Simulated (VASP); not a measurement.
# HfH2 (I4/mmm) in VASP: further runs

Runs on HfH2. Level: PBE. Tasks: single point.

All numbers are computed with VASP 6.6.1; they aren't measurements. Logs are shortened: lines on timing, memory, paths and dates and some standing lists are left out, and cuts for length are marked.

## Step 1: Starting point

The structure is tetragonal, space group I4/mmm (No. 139). The conventional cell has a = 3.478 Å, b = 3.478 Å, c = 4.361 Å, α = 90.00°, β = 90.00°, γ = 90.00°. Around Hf (site symmetry 4/mmm) lie 8 H at 2.05 Å. H (site symmetry -4m2) is surrounded by 4 Hf at 2.05 Å and 2 H at 2.18 Å.

## Step 2: Single point, PBE

INCAR

```
PREC     = Accurate       # precision mode
ENCUT    = 520            # plane-wave cutoff, eV
EDIFF    = 1E-7           # SCF threshold, eV
ISMEAR   = 0              # smearing method
SIGMA    = 0.1            # smearing width, eV
LREAL    = False          # projectors in reciprocal space
LASPH    = True           # aspherical terms in the spheres
NELM     = 100            # most SCF steps
ALGO     = Fast           # electronic algorithm
ISIF     = 2              # what is computed and relaxed
LWAVE    = False          # write WAVECAR
LCHARG   = False          # write CHGCAR
GGA      = PE             # functional
NBANDS   = 13             # bands
```

KPOINTS

```
regular mesh
0
Gamma
  6 6 6
```

POSCAR

```
HfH2
1.0
   -1.7390000000      1.7390000000      2.1805000000
    1.7390000000     -1.7390000000      2.1805000000
    1.7390000000      1.7390000000     -2.1805000000
Hf H
1 2
Direct
    0.0000000000      0.0000000000      0.0000000000
    0.7500000000      0.2500000000      0.5000000000
    0.2500000000      0.7500000000      0.5000000000
```

Potentials or basis: VASP PAW PBE potentials, release 64 (Hf_pv, H).

Command:

```console
cat potpaw_PBE.64/Hf_pv/POTCAR potpaw_PBE.64/H/POTCAR > POTCAR
mpirun -np 1 vasp_std > vasp.out
```

OUTCAR:

```text
PREC = Accurate
   ENCUT = 520
   EDIFF = 1E-7
   ISMEAR = 0
   LREAL = False
   LASPH = True
   NELM = 100
   ISIF = 2
   GGA = PE

 ion  position               nearest neighbor table
   1  0.000  0.000  0.000-   2 2.05   3 2.05   2 2.05   3 2.05   2 2.05   3 2.05   2 2.05   3 2.05

   2  0.750  0.250  0.500-   1 2.05   1 2.05   1 2.05   1 2.05
   3  0.250  0.750  0.500-   1 2.05   1 2.05   1 2.05   1 2.05

  LATTYP: Found a body centered tetragonal cell.
 ALAT       =     3.4780000000
 C/A-ratio  =     1.2538815411

  Lattice vectors:

 A1 = (  -1.7390000000,   1.7390000000,   2.1805000000)
 A2 = (   1.7390000000,  -1.7390000000,   2.1805000000)
 A3 = (   1.7390000000,   1.7390000000,  -2.1805000000)

Analysis of symmetry for initial positions (statically):
=====================================================================
 Subroutine PRICEL returns:
 Original cell was already a primitive cell.

 Routine SETGRP: Setting up the symmetry group for a
 body centered tetragonal supercell.

 Subroutine GETGRP returns: Found 16 space group operations
 (whereof 16 operations were pure point group operations)
 out of a pool of 16 trial point group operations.

The static configuration has the point symmetry D_4h.

Analysis of symmetry for dynamics (positions and initial velocities):
=====================================================================
 Subroutine PRICEL returns:
 Original cell was already a primitive cell.

 Routine SETGRP: Setting up the symmetry group for a
 body centered tetragonal supercell.

 Subroutine GETGRP returns: Found 16 space group operations
 (whereof 16 operations were pure point group operations)
 out of a pool of 16 trial point group operations.

The dynamic configuration has the point symmetry D_4h.

 Subroutine INISYM returns: Found 16 space group operations
 (whereof 16 operations are pure point group operations),
 and found     1 'primitive' translations

----------------------------------------------------------------------------------------

                                     Primitive cell

  volume of cell :      26.3764

  direct lattice vectors                    reciprocal lattice vectors
    -1.739000000  1.739000000  2.180500000     0.000000000  0.287521564  0.229305205
     1.739000000 -1.739000000  2.180500000     0.287521564  0.000000000  0.229305205
     1.739000000  1.739000000 -2.180500000     0.287521564  0.287521564  0.000000000

  length of vectors
     3.286764709  3.286764709  3.286764709     0.367762868  0.367762868  0.406616895

  position of ions in fractional coordinates (direct lattice)
     0.000000000  0.000000000  0.000000000
     0.750000000  0.250000000  0.500000000
     0.250000000  0.750000000  0.500000000

  ion indices of the primitive-cell ions
   primitive index   ion index
                 1           1
                 2           2
                 3           3

----------------------------------------------------------------------------------------

 KPOINTS: regular mesh

Automatic generation of k-mesh.
 Grid dimensions read from file:
 generate k-points for:    6    6    6

 Generating k-lattice:

  Cartesian coordinates                     Fractional coordinates (reciprocal lattice)
     0.000000000  0.047920261  0.038217534     0.166666667  0.000000000  0.000000000
     0.047920261  0.000000000  0.038217534     0.000000000  0.166666667  0.000000000
     0.047920261  0.047920261  0.000000000     0.000000000  0.000000000  0.166666667

  Length of vectors
     0.061293811  0.061293811  0.067769483

  Shift w.r.t. Gamma in fractional coordinates (k-lattice)
     0.000000000  0.000000000  0.000000000

 Subroutine IBZKPT returns following result:
 ===========================================

 Found     30 irreducible k-points:

 Following reciprocal coordinates:
            Coordinates               Weight
  0.000000  0.000000  0.000000      1.000000
  0.166667  0.000000  0.000000      8.000000
  0.333333 -0.000000  0.000000      8.000000
  0.500000  0.000000  0.000000      4.000000
  0.166667  0.166667  0.000000      8.000000
  0.333333  0.166667  0.000000     16.000000
[... 16 lines left out ...]
 -0.333333 -0.333333  0.166667      8.000000
 -0.166667 -0.333333  0.166667      8.000000
 [... further k-points ...]
   k-points           NKPTS =     30   k-points in BZ     NKDIM =     30   number of bands    NBANDS=     13
   number of dos      NEDOS =    301   number of ions     NIONS =      3
   total plane-waves  NPLWV =  13824
   dimension x,y,z NGX =    24 NGY =   24 NGZ =   24
   dimension x,y,z NGXF=    48 NGYF=   48 NGZF=   48
   ions per type =               1   2
   NGX,Y,Z   is equivalent  to a cutoff of  12.14, 12.14, 12.14 a.u.
   NGXF,Y,Z  is equivalent  to a cutoff of  24.28, 24.28, 24.28 a.u.
 SYSTEM =  unknown system
   PREC   = accura    normal or accurate (medium, high low for compatibility)
   ISTART =      0    job   : 0-new  1-cont  2-samecut
   ICHARG =      2    charge: 1-file 2-atom 10-const
   ISPIN  =      1    spin polarized calculation?
   LNONCOLLINEAR =      F non collinear calculations
   LSORBIT =      F    spin-orbit coupling
   LASPH  =      T    aspherical Exc in radial PAW
   ENCUT  =  520.0 eV  38.22 Ry    6.18 a.u.   6.11  6.11  6.11*2*pi/ulx,y,z
   NELM   =    100;   NELMIN=  2; NELMDL= -5     # of ELM steps
   EDIFF  = 0.1E-06   stopping-criterion for ELM
   LREAL  =      F    real-space projection
   EDIFFG = 0.1E-05   stopping-criterion for IOM
   NSW    =      0    number of steps for IOM
   IBRION =     -1    ionic relax: 0-MD 1-quasi-New 2-CG
   NFREE  =      0    steps in history (QN), initial steepest desc. (CG)
   ISIF   =      2    stress and relaxation
   ISYM   =      2    0-nonsym 1-usesym 2-fastsym
   POTIM  = 0.5000    time-step for ionic-motion
   TEBEG  =    0.0;   TEEND  =   0.0 temperature during run
   PSTRESS=    0.0 pullay stress
   NELECT =      12.0000    total number of electrons
   NUPDOWN=      -1.0000    fix difference up-down
   EMIN   =  10.00;   EMAX   =-10.00  energy-range for DOS
   EFERMI =   0.00;   METHOD = LEGACY
   ISMEAR =     0;   SIGMA  =   0.10  broadening in eV -4-tet -1-fermi 0-gaus
   EFERMI_NEDOS =   21; number of points for ismear=-14 and -15
   IALGO  =     68    algorithm
   IMIX   =      4    mixing-type and parameters
     AMIX     =   0.40;   BMIX     =  1.00
     AMIX_MAG =   1.60;   BMIX_MAG =  1.00
  volume/ion in A,a.u.               =       8.79        59.33
  Fermi-wavevector in a.u.,A,eV,Ry     =   1.259109  2.379372 21.570088  1.585357
  Thomas-Fermi vector in A             =   2.392686
   LORBIT       =      0    0 simple, 1 ext, 2 COOP (PROOUT), +10 PAW based schemes
   GGA     = PE    functional components
   LHFCALC =     F    Hartree Fock is set to
   AEXX    =    0.0000 exact exchange contribution
   IVDW    =     0    specifies the selected vdW correction
   LEPSILON=     F    determine dielectric tensor
   LRPA    =     F    only Hartree local field effects (RPA)
 non-spin polarized calculation
 RMM-DIIS sequential band-by-band and
 Gauss-broadening in eV      SIGMA  =   0.10
  energy-cutoff  :      520.00
  volume of cell :       26.38
 maximum number of plane-waves:       740
   NGX = 13   NGY = 13   NGZ = 13

 number of electron      12.0000000 magnetization

 Free energy of the ion-electron system (eV)
  ---------------------------------------------------
  ext. energy  EPLUGINS =         0.00000000
  ---------------------------------------------------
  free energy    TOTEN  =       -18.13590101 eV

  energy without entropy =      -18.13114914  energy(sigma->0) =      -18.13352507

 E-fermi :   5.4421     XC(G=0): -11.3996

 val. band max:        5.4348738353   @ k =  -0.1667  -0.1667   0.1667
 cond. band min:       5.4847156074   @ k =  -0.1667   0.3333   0.1667
 fundamental gap:      0.0498417721
 Fermi energy:         5.4421030522

 k-point     1 :       0.0000    0.0000    0.0000
  band No.  band energies     occupation
      1     -25.6280      2.00000
      2     -25.6280      2.00000
      3     -25.5831      2.00000
      4      -5.9109      2.00000
      5       3.9393      2.00000
      6       4.9265      2.00000
      7       4.9265      2.00000
      8       5.7454      0.00002
      9       7.2406      0.00000
     10       8.5675      0.00000
     11      16.6107      0.00000
     12      17.2260      0.00000
     13      17.2260      0.00000

 k-point     2 :       0.1667    0.0000    0.0000
  band No.  band energies     occupation
      1     -25.7601      2.00000
      2     -25.6566      2.00000
      3     -25.6060      2.00000
      4      -5.1877      2.00000
      5       1.5866      2.00000
      6       5.1442      1.99997
      7       5.7734      0.00000
      8       7.2140      0.00000
      9       7.9853      0.00000
     10       8.6007      0.00000
     11      14.2568      0.00000
     12      18.6751      0.00000
     13      18.7598      0.00000

 k-point     3 :       0.3333   -0.0000    0.0000
  band No.  band energies     occupation
      1     -26.0394      2.00000
      2     -25.7133      2.00000
      3     -25.6236      2.00000
      4      -3.6661      2.00000
      5       0.1120      2.00000
      6       4.8568      2.00000
      7       6.1020      0.00000
      8       8.3576      0.00000
      9       8.6177      0.00000
     10      10.3452      0.00000
     11      13.6424      0.00000
     12      15.0220      0.00000
     13      19.1545      0.00000
[... 305 lines left out ...]
 k-point    23 :      -0.3333   -0.3333    0.1667
  band No.  band energies     occupation
      1     -26.0394      2.00000
      2     -25.8854      2.00000
      3     -25.7365      2.00000
      4      -1.7336      2.00000
      5      -1.3365      2.00000
      6       3.9435      2.00000
      7       6.6513      0.00000
      8       7.6110      0.00000
      9      10.5088      0.00000
     10      11.9585      0.00000
     11      13.7636      0.00000
     12      15.0987      0.00000
     13      16.3859      0.00000

 k-point    24 :      -0.1667   -0.3333    0.1667
  band No.  band energies     occupation
      1     -25.9719      2.00000
      2     -25.7535      2.00000
      3     -25.7021      2.00000
      4      -3.3036      2.00000
      5      -0.5528      2.00000
      6       5.5203      0.26857
      7       5.6031      0.02279
      8       7.2403      0.00000
      9       8.9479      0.00000
     10      12.3413      0.00000
     11      14.1143      0.00000
     12      15.3307      0.00000
     13      17.6151      0.00000

 [... further k-points ...]

------------------------ aborting loop because EDIFF is reached ----------------------------------------

  FORCE on cell =-STRESS in cart. coord.  units (eV):
  Direction    XX          YY          ZZ          XY          YZ          ZX
  --------------------------------------------------------------------------------------
  -------------------------------------------------------------------------------------
  Total       -0.1070826     -0.1070826     -0.3980145      0.0000000     -0.0000000      0.0000000
  in kB       -6.5045070     -6.5045070    -24.1765443      0.0000000     -0.0000000      0.0000000
  external PRESSURE =     -12.3951861 kB  Pullay stress =       0.0000000 kB

 VOLUME and BASIS-vectors are now :
 -----------------------------------------------------------------------------
  energy-cutoff  :      520.00
  volume of cell :       26.38
      direct lattice vectors                 reciprocal lattice vectors
    -1.739000000  1.739000000  2.180500000     0.000000000  0.287521564  0.229305205
     1.739000000 -1.739000000  2.180500000     0.287521564  0.000000000  0.229305205
     1.739000000  1.739000000 -2.180500000     0.287521564  0.287521564  0.000000000

 POSITION                                       TOTAL-FORCE (eV/Angst)
 -----------------------------------------------------------------------------------
      0.00000      0.00000      0.00000        -0.000000     -0.000000      0.000000
     -0.00000      1.73900      1.09025        -0.000000      0.000000     -0.000000
      1.73900     -0.00000      1.09025         0.000000     -0.000000      0.000000
 -----------------------------------------------------------------------------------
    total drift:                                0.000000      0.000000      0.000000

  FREE ENERGIE OF THE ION-ELECTRON SYSTEM (eV)
  ---------------------------------------------------
  free  energy   TOTEN  =       -18.1359010096 eV

  energy  without entropy=      -18.1311491370  energy(sigma->0) =      -18.13352507
```

Run time: 6.1 s. Hardware: 1 thread of Intel Xeon Platinum 8488C (Sapphire Rapids), shared host; peak memory 0.14 GiB.

What came out:

```
Free energy            : -18.1359 eV
Pressure               : -1.2 GPa
Band gap on the k mesh : none (metal or under the smearing width)
```

Levels at points of the mesh, in eV from the Fermi level:
| k point | band 3 | band 4 | band 5 | band 6 | band 7 | band 8 | band 9 | band 10 |
| --- | --- | --- | --- | --- | --- | --- | --- | --- |
| (0.00, 0.00, 0.00) | -31.03 | -11.35 | -1.50 | -0.52 | -0.52 | 0.30 | 1.80 | 3.13 |
| (0.50, 0.00, 0.00) | -31.07 | -8.48 | -5.35 | -0.86 | 0.52 | 3.73 | 4.43 | 4.74 |
| (0.50, 0.50, 0.00) | -31.17 | -6.73 | -5.90 | -4.17 | 3.89 | 4.09 | 5.19 | 6.34 |
| (0.50, 0.50, 0.50) | -31.33 | -7.78 | -4.52 | -3.84 | 4.49 | 4.61 | 4.61 | 5.51 |

Caveat: the k mesh is coarse (spacing up to 0.43 Å⁻¹), so the values aren't converged. Spin-orbit coupling is left out, which matters for the levels of Hf.

(Part 1 of 2 ends here.)
